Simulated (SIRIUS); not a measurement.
**In2Pt (Damiaoite): single point with PBEsol**

Crystal: In2Pt (Damiaoite).

```
Pt In
1.0
     0.00000    3.18200    3.18200
     3.18200    0.00000    3.18200
     3.18200    3.18200    0.00000
Pt In
1 2
Direct
  0.00000 0.00000 0.00000
  0.75000 0.75000 0.75000
  0.25000 0.25000 0.25000
```

| Quantity | Value |
| --- | --- |
| Program | SIRIUS 7.10.0 |
| Task | single point |
| Functional | PBEsol |
| Potentials or basis | PseudoDojo 0.4.1 PBEsol standard (scalar relativistic) |
| Cutoff | 1152 eV |
| Density cutoff | 4606 eV |
| k mesh | 7 × 7 × 7 |
| Occupations | fermi-dirac, width 0.05 eV |
| Spin | no spin polarisation |
| Libxc names | ["XC_GGA_X_PBE_SOL", "XC_GGA_C_PBE_SOL"] |
| Energy tol | 1e-08 Ha |
| Density tol | 1e-06 |
| Mixer | anderson |
| Mixing beta | 0.7 |
| Max scf | 100 |
| Radial cutoff for the potentials' integrals | 6.5 bohr |

- Pressure: 0.7 GPa
- Band gap on the k mesh: none (metal or under the smearing width)

Wall time 97 s on 1 thread of Arm Neoverse V2, on a shared host, peak memory 0.55 GiB.

Spin-orbit coupling is left out, which matters for the levels of Pt.
